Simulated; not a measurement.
# HfOs: LDA, GGA and meta-GGA on one cell

How much do pressure and electronic structure of HfOs hang on the functional? The cell is held and solved under LDA, PBEsol, r²SCAN. Some runs scale the volume too.

Program: an electronic-structure code. Level of theory: DFT, scalar-relativistic, functionals as named in each step. These are calculated values, not measurements.

**1. The starting structure**

Symmetry: Pm-3m, No. 221, cubic system. Conventional cell: a = 3.239 Å, b = 3.239 Å, c = 3.239 Å, α = 90.00°, β = 90.00°, γ = 90.00°. Hf (site symmetry m-3m) is surrounded by 8 Os at 2.81 Å. Os (site symmetry m-3m) is surrounded by 8 Hf at 2.81 Å.

Structure file:

```cif
data_structure
_symmetry_space_group_name_H-M 'Pm-3m'
_symmetry_Int_Tables_number 221
_cell_length_a 3.2390
_cell_length_b 3.2390
_cell_length_c 3.2390
_cell_angle_alpha 90.000
_cell_angle_beta 90.000
_cell_angle_gamma 90.000
_cell_volume 33.98
loop_
_atom_site_label
_atom_site_type_symbol
_atom_site_symmetry_multiplicity
_atom_site_Wyckoff_symbol
_atom_site_fract_x
_atom_site_fract_y
_atom_site_fract_z
_atom_site_occupancy
Hf1 Hf 1 a 0.00000 0.00000 0.00000 1
Os1 Os 1 b 0.50000 0.50000 0.50000 1
```

The file gives the conventional cell by its symmetry; the runs use the cell typed in the input.

Atoms are numbered in the order of the input: Hf1, Os2.

**2. LDA, LAPW**

The input, input.yaml:

```yaml
crystal:
  lattice:
    - [3.239, 0.0, 0.0]
    - [0.0, 3.239, 0.0]
    - [0.0, 0.0, 3.239]
  atoms:
    - { symbol: Hf, position: [0.0, 0.0, 0.0] }
    - { symbol: Os, position: [0.5, 0.5, 0.5] }
kpoints:
  mp_grid: { grid: [13, 13, 13] }
  band_path:
    path:
      - [0.0, 0.0, 0.0]
      - [0.0, 0.5, 0.0]
      - [0.5, 0.5, 0.0]
      - [0.0, 0.0, 0.0]
      - [0.5, 0.5, 0.5]
      - [0.0, 0.5, 0.0]
      - [0.5, 0.5, 0.5]
      - [0.5, 0.5, 0.0]
    npoints: 5
scf:
  occupations: { method: fermi_dirac, width: 0.08 }
hamiltonian:
  xc: lda
  pseudopotentials: { kind: all_electron, lapw: { basis_error: 0.0005 } }
output:
  forces: true
  stress: true
  eigenvalues: true
```

Log, cut to the lines that bear on the results:

```text
LAPW: plane waves up to 8.780 Å⁻¹, error target 5.0e-4 eV per atom; small_component_spin mean_spin; Hf in spheres of 1.425 Å, 42 of its electrons in bands, Dirac shells []; Os in spheres of 1.380 Å, 40 of its electrons in bands, Dirac shells []
[...]
Pseudopotentials: kind: all_electron
Pseudopotential: Hf, LAPW, valence charge 42, Koelling and Harmon's equation, gaussian nucleus
Pseudopotential: Os, LAPW, valence charge 40, Koelling and Harmon's equation, gaussian nucleus
Functional definition: SPW92
[...]
Crystal: 2 atoms, lattice volume = 33.981 Å³
Basis set: ecut = 293.68627371690803 eV, 389 PW (Γ), exchange–correlation at level 2
Bands: 50, of which v1, the nominal top of the filled ones, is band 41 counted from 1 (40 counted from 0)
Symmetry: 48 space group operations
Space group: Pm-3m (ITA 221), of the structure as read, at distance tolerance 3.2e-5 Å
k-points: 84 of 2197
[...]
SCF iter   1: F=—  HF=-879167.604595 eV  |F-HF|=—  |Δ(HF+E_count)|=         —  Δρ=3.30e-2  dr2=5.16e-1  ethr=6.29e-4  ⟨swp⟩=2.6  Hψ=25300  notcnv=0
[...]
the basis was enlarged: its passes take 714.4 KiB over the memory plan, 1 of 1 planned eigensolver slots
[...]
SCF iter  10: F=-879167.246157 eV  HF=-879167.246157 eV  |F-HF|=1.62e-8  |Δ(HF+E_count)|=   2.62e-8  Δρ=1.92e-5  dr2=7.62e-8  ethr=9.77e-10  ⟨swp⟩=2.0  Hψ=12289  notcnv=0
[...]
NSCF: frozen V_eff on 36 k-points
SCF converged after 10 iterations
Free energy (F): -879167.246157 eV
[...]
E sigma→0 (E₀):  -879167.241902 eV
Entropy (-TS):   -0.008511 eV (-4.255 meV/atom)
Fermi energy:    26.368060 eV
[...]
--- Forces (eV/Å), atoms counted from 1 ---
  atom   1  Hf    -0.00000000     0.00000000     0.00000000
  atom   2  Os     0.00000000     0.00000000     0.00000000
[...]
--- Stress (GPa, compression-positive) ---
       -8.424217       0.000000      -0.000000
        0.000000      -8.424217       0.000000
       -0.000000       0.000000      -8.424217
  P = ⅓ Tr σ = -8.4242 GPa (-84.242 kbar)
--- Band table (eV; the first three rows and the last of 84) ---
[...]
```

It took 42 s on 1 thread, shared host.

Result: pressure -8.42 GPa; no gap.

**3. LDA, PAW**

Changes to input.yaml since step 2:

```diff
@@ -25,3 +25,3 @@
   xc: lda
-  pseudopotentials: { kind: all_electron, lapw: { basis_error: 0.0005 } }
+  pseudopotentials: { kind: paw }
 output:
@@ -30 +30,2 @@
   eigenvalues: true
+  efg: { contact_densities: true }
```

Log, cut to the lines that bear on the results:

```text
Hf, Os: output.efg is read without spin–orbit coupling, which moves field gradients at and beside such atoms by some per cent and up to a factor of two; PAW files take it under magnetization.noncollinear and magnetization.spin_orbit
[...]
Pseudopotentials: kind: paw
Pseudopotential: Hf, paw, valence charge 26, recommended cutoff 420 eV (normal)
Pseudopotential: Os, paw, valence charge 16, recommended cutoff 420 eV (normal)
Functional definition: SPW92
[...]
Crystal: 2 atoms, lattice volume = 33.981 Å³
Basis set: ecut = 420 eV, 691 PW (Γ)
Bands: 26, of which v1, the nominal top of the filled ones, is band 21 counted from 1 (20 counted from 0)
Symmetry: 48 space group operations
Space group: Pm-3m (ITA 221), of the structure as read, at distance tolerance 3.2e-5 Å
k-points: 84 of 2197
[...]
Free energy (F): -26596.639586 eV
[...]
E sigma→0 (E₀):  -26596.635330 eV
Entropy (-TS):   -0.008511 eV (-4.255 meV/atom)
Fermi energy:    23.388572 eV
[...]
--- Forces (eV/Å), atoms counted from 1 ---
  atom   1  Hf    -0.00000000    -0.00000000    -0.00000000
  atom   2  Os     0.00000000     0.00000000    -0.00000000
[...]
--- Stress (GPa, compression-positive) ---
       -8.470226       0.000000       0.000000
        0.000000      -8.470226       0.000000
        0.000000       0.000000      -8.470226
  P = ⅓ Tr σ = -8.4702 GPa (-84.702 kbar)
--- PAW observables at the nuclei: V_zz in 10²¹ V/m², potentials from the cell's mean, atoms counted from 1 ---
  atom   1  Hf V_zz =    +0.000000   η = 0.0000   by run symmetry: forbidden
            electrostatic potential = -14190.483494 V   contact ρ = 7500258.623813 e/Å³
  atom   2  Os V_zz =    -0.000000   η = 0.0000   by run symmetry: forbidden
            electrostatic potential = -15464.613428 V   contact ρ = 10272513.269190 e/Å³
--- Band table (eV; the first three rows and the last of 84) ---
[... band rows left out ...]
[...]
```

It took 6 s on 1 thread, shared host.

In short: pressure -8.47 GPa; no gap.

**4. LDA, LAPW, volume × 1.04**

The input, input.yaml:

```yaml
crystal:
  lattice:
    - [3.281623309, 0.0, 0.0]
    - [0.0, 3.281623309, 0.0]
    - [0.0, 0.0, 3.281623309]
  atoms:
    - { symbol: Hf, position: [0.0, 0.0, 0.0] }
    - { symbol: Os, position: [0.5, 0.5, 0.5] }
kpoints:
  mp_grid: { grid: [13, 13, 13] }
scf:
  occupations: { method: fermi_dirac, width: 0.08 }
hamiltonian:
  xc: lda
  pseudopotentials: { kind: all_electron, lapw: { basis_error: 0.0005 } }
output:
  forces: true
  stress: true
  eigenvalues: true
```

Log, cut to the lines that bear on the results:

```text
LAPW: plane waves up to 8.635 Å⁻¹, error target 5.0e-4 eV per atom; small_component_spin mean_spin; Hf in spheres of 1.443 Å, 42 of its electrons in bands, Dirac shells []; Os in spheres of 1.399 Å, 40 of its electrons in bands, Dirac shells []
[...]
Pseudopotentials: kind: all_electron
Pseudopotential: Hf, LAPW, valence charge 42, Koelling and Harmon's equation, gaussian nucleus
Pseudopotential: Os, LAPW, valence charge 40, Koelling and Harmon's equation, gaussian nucleus
Functional definition: SPW92
[...]
Crystal: 2 atoms, lattice volume = 35.340 Å³
Basis set: ecut = 284.1015180437815 eV, 389 PW (Γ), exchange–correlation at level 2
Bands: 50, of which v1, the nominal top of the filled ones, is band 41 counted from 1 (40 counted from 0)
Symmetry: 48 space group operations
Space group: Pm-3m (ITA 221), of the structure as read, at distance tolerance 3.3e-5 Å
k-points: 84 of 2197
[...]
the basis was enlarged: its passes take 715.7 KiB over the memory plan, 1 of 1 planned eigensolver slots
[...]
SCF iter  10: F=-879167.140634 eV  HF=-879167.140634 eV  |F-HF|=5.24e-9  |Δ(HF+E_count)|=   8.15e-9  Δρ=2.01e-5  dr2=8.10e-8  ethr=1.61e-9  ⟨swp⟩=2.0  Hψ=12323  notcnv=0
[...]
SCF converged after 10 iterations
Free energy (F): -879167.140634 eV
[...]
E sigma→0 (E₀):  -879167.136434 eV
Entropy (-TS):   -0.008400 eV (-4.200 meV/atom)
Fermi energy:    25.215916 eV
[...]
--- Forces (eV/Å), atoms counted from 1 ---
  atom   1  Hf    -0.00000000     0.00000000     0.00000000
  atom   2  Os     0.00000000     0.00000000    -0.00000000
[...]
--- Stress (GPa, compression-positive) ---
      -16.168190       0.000000       0.000000
        0.000000     -16.168190       0.000000
        0.000000       0.000000     -16.168190
  P = ⅓ Tr σ = -16.1682 GPa (-161.682 kbar)
--- Band table (eV; the first three rows and the last of 84) ---
[...]
```

Wall time 36 s (1 thread, shared host).

Read from it: pressure -16.17 GPa; no gap.

**5. LDA, PAW, volume × 1.04**

Changes to input.yaml since step 4:

```diff
@@ -14,3 +14,3 @@
   xc: lda
-  pseudopotentials: { kind: all_electron, lapw: { basis_error: 0.0005 } }
+  pseudopotentials: { kind: paw }
 output:
@@ -19 +19,2 @@
   eigenvalues: true
+  efg: { contact_densities: true }
```

Log, cut to the lines that bear on the results:

```text
Hf, Os: output.efg is read without spin–orbit coupling, which moves field gradients at and beside such atoms by some per cent and up to a factor of two; PAW files take it under magnetization.noncollinear and magnetization.spin_orbit
[...]
Pseudopotentials: kind: paw
Pseudopotential: Hf, paw, valence charge 26, recommended cutoff 420 eV (normal)
Pseudopotential: Os, paw, valence charge 16, recommended cutoff 420 eV (normal)
Functional definition: SPW92
[...]
Crystal: 2 atoms, lattice volume = 35.340 Å³
Basis set: ecut = 420 eV, 739 PW (Γ)
Bands: 26, of which v1, the nominal top of the filled ones, is band 21 counted from 1 (20 counted from 0)
Symmetry: 48 space group operations
Space group: Pm-3m (ITA 221), of the structure as read, at distance tolerance 3.3e-5 Å
k-points: 84 of 2197
[...]
Free energy (F): -26596.533686 eV
[...]
E sigma→0 (E₀):  -26596.529486 eV
Entropy (-TS):   -0.008401 eV (-4.200 meV/atom)
Fermi energy:    22.352063 eV
[...]
--- Forces (eV/Å), atoms counted from 1 ---
  atom   1  Hf    -0.00000000     0.00000000     0.00000000
  atom   2  Os     0.00000000    -0.00000000    -0.00000000
[...]
--- Stress (GPa, compression-positive) ---
      -16.212890       0.000000       0.000000
        0.000000     -16.212890       0.000000
        0.000000      -0.000000     -16.212890
  P = ⅓ Tr σ = -16.2129 GPa (-162.129 kbar)
--- PAW observables at the nuclei: V_zz in 10²¹ V/m², potentials from the cell's mean, atoms counted from 1 ---
  atom   1  Hf V_zz =    +0.000000   η = 0.0000   by run symmetry: forbidden
            electrostatic potential = -14189.202829 V   contact ρ = 7500250.760807 e/Å³
  atom   2  Os V_zz =    +0.000000   η = 0.0000   by run symmetry: forbidden
            electrostatic potential = -15463.433832 V   contact ρ = 10272499.100981 e/Å³
--- Band table (eV; the first three rows and the last of 84) ---
[... band rows left out ...]
[...]
```

Run time: 4.8 s. Hardware: 1 thread, shared host.

This run gives: pressure -16.21 GPa; no gap.

**6. PBEsol, LAPW**

The input, input.yaml:

```yaml
crystal:
  lattice:
    - [3.239, 0.0, 0.0]
    - [0.0, 3.239, 0.0]
    - [0.0, 0.0, 3.239]
  atoms:
    - { symbol: Hf, position: [0.0, 0.0, 0.0] }
    - { symbol: Os, position: [0.5, 0.5, 0.5] }
kpoints:
  mp_grid: { grid: [13, 13, 13] }
  band_path:
    path:
      - [0.0, 0.0, 0.0]
      - [0.0, 0.5, 0.0]
      - [0.5, 0.5, 0.0]
      - [0.0, 0.0, 0.0]
      - [0.5, 0.5, 0.5]
      - [0.0, 0.5, 0.0]
      - [0.5, 0.5, 0.5]
      - [0.5, 0.5, 0.0]
    npoints: 5
scf:
  occupations: { method: fermi_dirac, width: 0.08 }
hamiltonian:
  xc: pbesol
  pseudopotentials: { kind: all_electron, lapw: { basis_error: 0.0005 } }
output:
  forces: true
  stress: true
  eigenvalues: true
```

Log, cut to the lines that bear on the results:

```text
LAPW: plane waves up to 8.781 Å⁻¹, error target 5.0e-4 eV per atom; small_component_spin mean_spin; Hf in spheres of 1.425 Å, 42 of its electrons in bands, Dirac shells []; Os in spheres of 1.380 Å, 40 of its electrons in bands, Dirac shells []
[...]
Pseudopotentials: kind: all_electron
Pseudopotential: Hf, LAPW, valence charge 42, Koelling and Harmon's equation, gaussian nucleus
Pseudopotential: Os, LAPW, valence charge 40, Koelling and Harmon's equation, gaussian nucleus
Functional definition: PBEsol
[...]
Crystal: 2 atoms, lattice volume = 33.981 Å³
Basis set: ecut = 293.75068016794467 eV, 389 PW (Γ), exchange–correlation at level 2
Bands: 50, of which v1, the nominal top of the filled ones, is band 41 counted from 1 (40 counted from 0)
Symmetry: 48 space group operations
Space group: Pm-3m (ITA 221), of the structure as read, at distance tolerance 3.2e-5 Å
k-points: 84 of 2197
[...]
the basis was enlarged: its passes take 841.3 KiB over the memory plan, 1 of 1 planned eigensolver slots
[...]
SCF iter  10: F=-879420.667783 eV  HF=-879420.667783 eV  |F-HF|=3.38e-9  |Δ(HF+E_count)|=   2.33e-7  Δρ=2.06e-5  dr2=9.38e-8  ethr=1.54e-9  ⟨swp⟩=2.0  Hψ=12286  notcnv=0
[...]
NSCF: frozen V_eff on 36 k-points
SCF converged after 10 iterations
Free energy (F): -879420.667783 eV
[...]
E sigma→0 (E₀):  -879420.663746 eV
Entropy (-TS):   -0.008074 eV (-4.037 meV/atom)
Fermi energy:    26.536689 eV
[...]
--- Forces (eV/Å), atoms counted from 1 ---
  atom   1  Hf    -0.00000000     0.00000000     0.00000000
  atom   2  Os     0.00000000    -0.00000000    -0.00000000
[...]
--- Stress (GPa, compression-positive) ---
       -3.171279       0.000000       0.000000
        0.000000      -3.171279       0.000000
        0.000000       0.000000      -3.171279
  P = ⅓ Tr σ = -3.1713 GPa (-31.713 kbar)
--- Band table (eV; the first three rows and the last of 84) ---
[...]
```

Run time: 41 s. Hardware: 1 thread, shared host.

In short: pressure -3.17 GPa; no gap.

**7. PBEsol, PAW**

Changes to input.yaml since step 6:

```diff
@@ -25,3 +25,3 @@
   xc: pbesol
-  pseudopotentials: { kind: all_electron, lapw: { basis_error: 0.0005 } }
+  pseudopotentials: { kind: paw }
 output:
@@ -30 +30,2 @@
   eigenvalues: true
+  efg: { contact_densities: true }
```

Log, cut to the lines that bear on the results:

```text
Hf, Os: output.efg is read without spin–orbit coupling, which moves field gradients at and beside such atoms by some per cent and up to a factor of two; PAW files take it under magnetization.noncollinear and magnetization.spin_orbit
[...]
Pseudopotentials: kind: paw
Pseudopotential: Hf, paw, valence charge 26, recommended cutoff 420 eV (normal)
Pseudopotential: Os, paw, valence charge 16, recommended cutoff 420 eV (normal)
Functional definition: PBEsol
[...]
Crystal: 2 atoms, lattice volume = 33.981 Å³
Basis set: ecut = 420 eV, 691 PW (Γ), exchange–correlation on 48×48×48 points (8 copies of the dense FFT grid, shifted against one another)
Bands: 26, of which v1, the nominal top of the filled ones, is band 21 counted from 1 (20 counted from 0)
Symmetry: 48 space group operations
Space group: Pm-3m (ITA 221), of the structure as read, at distance tolerance 3.2e-5 Å
k-points: 84 of 2197
[...]
Free energy (F): -26850.374304 eV
[...]
E sigma→0 (E₀):  -26850.370266 eV
Entropy (-TS):   -0.008077 eV (-4.038 meV/atom)
Fermi energy:    23.558887 eV
[...]
--- Forces (eV/Å), atoms counted from 1 ---
  atom   1  Hf    -0.00000000     0.00000000    -0.00000000
  atom   2  Os     0.00000000    -0.00000000    -0.00000000
[...]
--- Stress (GPa, compression-positive) ---
       -3.199784       0.000000       0.000000
       -0.000000      -3.199784       0.000000
        0.000000      -0.000000      -3.199784
  P = ⅓ Tr σ = -3.1998 GPa (-31.998 kbar)
--- PAW observables at the nuclei: V_zz in 10²¹ V/m², potentials from the cell's mean, atoms counted from 1 ---
  atom   1  Hf V_zz =    -0.000000   η = 0.0000   by run symmetry: forbidden
            electrostatic potential = -14190.286303 V   contact ρ = 7519125.980416 e/Å³
  atom   2  Os V_zz =    +0.000000   η = 0.0000   by run symmetry: forbidden
            electrostatic potential = -15464.436078 V   contact ρ = 10298600.505530 e/Å³
--- Band table (eV; the first three rows and the last of 84) ---
[... band rows left out ...]
[...]
```

Wall time 6.2 s (1 thread, shared host).

Result: pressure -3.20 GPa; no gap.

**8. r²SCAN, LAPW**

Changes to input.yaml since step 7:

```diff
@@ -24,4 +24,4 @@
 hamiltonian:
-  xc: pbesol
-  pseudopotentials: { kind: paw }
+  xc: r2scan
+  pseudopotentials: { kind: all_electron, lapw: { basis_error: 0.0005 } }
 output:
@@ -30,2 +30 @@
   eigenvalues: true
-  efg: { contact_densities: true }
```

Log, cut to the lines that bear on the results:

```text
LAPW: plane waves up to 8.782 Å⁻¹, error target 5.0e-4 eV per atom; small_component_spin mean_spin; Hf in spheres of 1.425 Å, 42 of its electrons in bands, Dirac shells []; Os in spheres of 1.380 Å, 40 of its electrons in bands, Dirac shells []
[...]
Pseudopotentials: kind: all_electron
Pseudopotential: Hf, LAPW, valence charge 42, Koelling and Harmon's equation, gaussian nucleus
Pseudopotential: Os, LAPW, valence charge 40, Koelling and Harmon's equation, gaussian nucleus
Functional definition: r2SCAN
[...]
Crystal: 2 atoms, lattice volume = 33.981 Å³
Basis set: ecut = 293.81387266496154 eV, 389 PW (Γ), exchange–correlation at level 3
Bands: 50, of which v1, the nominal top of the filled ones, is band 41 counted from 1 (40 counted from 0)
Symmetry: 48 space group operations
Space group: Pm-3m (ITA 221), of the structure as read, at distance tolerance 3.2e-5 Å
k-points: 84 of 2197
[...]
the basis was enlarged: its passes take 9.7 MiB over the memory plan, 1 of 1 planned eigensolver slots
[...]
SCF iter  12: F=-879775.200998 eV  HF=-879775.200998 eV  |F-HF|=7.33e-9  |Δ(HF+E_count)|=   7.57e-9  Δρ=2.63e-6  dr2=3.84e-9  dr2_τ=1.27e-8  ethr=1.76e-11  ⟨swp⟩=3.0  Hψ=12645  notcnv=0
[...]
NSCF: frozen V_eff on 36 k-points
SCF converged after 12 iterations
Free energy (F): -879775.200998 eV
[...]
E sigma→0 (E₀):  -879775.197688 eV
Entropy (-TS):   -0.006620 eV (-3.310 meV/atom)
Fermi energy:    26.606966 eV
[...]
--- Forces (eV/Å), atoms counted from 1 ---
  atom   1  Hf    -0.00000000     0.00000000    -0.00000000
  atom   2  Os     0.00000000     0.00000000     0.00000000
[...]
--- Stress (GPa, compression-positive) ---
        1.185582       0.000000       0.000000
        0.000000       1.185582       0.000000
        0.000000       0.000000       1.185582
  P = ⅓ Tr σ = 1.1856 GPa (11.856 kbar)
--- Band table (eV; the first three rows and the last of 84) ---
[...]
```

Wall time 53 s (1 thread, shared host).

Result: pressure 1.19 GPa; no gap.

**9. r²SCAN, PAW**

Changes to input.yaml since step 8:

```diff
@@ -25,3 +25,3 @@
   xc: r2scan
-  pseudopotentials: { kind: all_electron, lapw: { basis_error: 0.0005 } }
+  pseudopotentials: { kind: paw }
 output:
@@ -30 +30,2 @@
   eigenvalues: true
+  efg: { contact_densities: true }
```

Log, cut to the lines that bear on the results:

```text
Hf, Os: output.efg is read without spin–orbit coupling, which moves field gradients at and beside such atoms by some per cent and up to a factor of two; PAW files take it under magnetization.noncollinear and magnetization.spin_orbit
[...]
Pseudopotentials: kind: paw
Pseudopotential: Hf, paw, valence charge 26, recommended cutoff 500 eV (meta_gga)
Pseudopotential: Os, paw, valence charge 16, recommended cutoff 500 eV (meta_gga)
Functional definition: r2SCAN
[...]
Crystal: 2 atoms, lattice volume = 33.981 Å³
Basis set: ecut = 500 eV, 847 PW (Γ), exchange–correlation on 96×96×96 points (64 copies of the dense FFT grid, shifted against one another)
Bands: 26, of which v1, the nominal top of the filled ones, is band 21 counted from 1 (20 counted from 0)
Symmetry: 48 space group operations
Space group: Pm-3m (ITA 221), of the structure as read, at distance tolerance 3.2e-5 Å
[...]
Free energy (F): -27132.241025 eV
[...]
E sigma→0 (E₀):  -27132.237718 eV
Entropy (-TS):   -0.006615 eV (-3.307 meV/atom)
Fermi energy:    23.640307 eV
[...]
--- Forces (eV/Å), atoms counted from 1 ---
  atom   1  Hf    -0.00000000     0.00000000     0.00000000
  atom   2  Os     0.00000000     0.00000000    -0.00000000
[...]
--- Stress (GPa, compression-positive) ---
        1.184107      -0.000000       0.000000
       -0.000000       1.184107       0.000000
        0.000000       0.000000       1.184107
  P = ⅓ Tr σ = 1.1841 GPa (11.841 kbar)
--- PAW observables at the nuclei: V_zz in 10²¹ V/m², potentials from the cell's mean, atoms counted from 1 ---
  atom   1  Hf V_zz =    -0.000000   η = 0.0000   by run symmetry: forbidden
            electrostatic potential = -14191.233267 V   contact ρ = 7525123.554320 e/Å³
  atom   2  Os V_zz =    -0.000000   η = 0.0000   by run symmetry: forbidden
            electrostatic potential = -15464.573619 V   contact ρ = 10306924.792049 e/Å³
--- Band table (eV; the first three rows and the last of 84) ---
[... band rows left out ...]
[...]
```

Run time: 11 s. Hardware: 1 thread, shared host.

Result: pressure 1.18 GPa; no gap.

**10. Comparison**

```
                     run  pressure (GPa)  SCF cycles, all passes
               LDA, LAPW           -8.42                      10
                LDA, PAW           -8.47                       7
LDA, LAPW, volume × 1.04          -16.17                      10
 LDA, PAW, volume × 1.04          -16.21                       6
            PBEsol, LAPW           -3.17                      10
             PBEsol, PAW           -3.20                       7
            r²SCAN, LAPW            1.19                      12
             r²SCAN, PAW            1.18                       8
```

**11. What came out**

```
                          quantity       value
              pressure, LDA (LAPW)   -8.42 GPa
           pressure, PBEsol (LAPW)   -3.17 GPa
           pressure, r²SCAN (LAPW)    1.19 GPa
pressure, LDA, LAPW, volume × 1.04  -16.17 GPa
```

LAPW pressures run LDA (-8.4 GPa) < PBEsol (-3.2 GPa) < r²SCAN (1.2 GPa); a lower pressure means a smaller equilibrium volume. Over the pairs set side by side here (LDA, LDA, PBEsol, r²SCAN), PAW stays within 0.05 GPa of LAPW. Spin-orbit coupling is left out, though the cell holds Os; in elements this heavy it can shift bands and gaps by tenths of an eV.
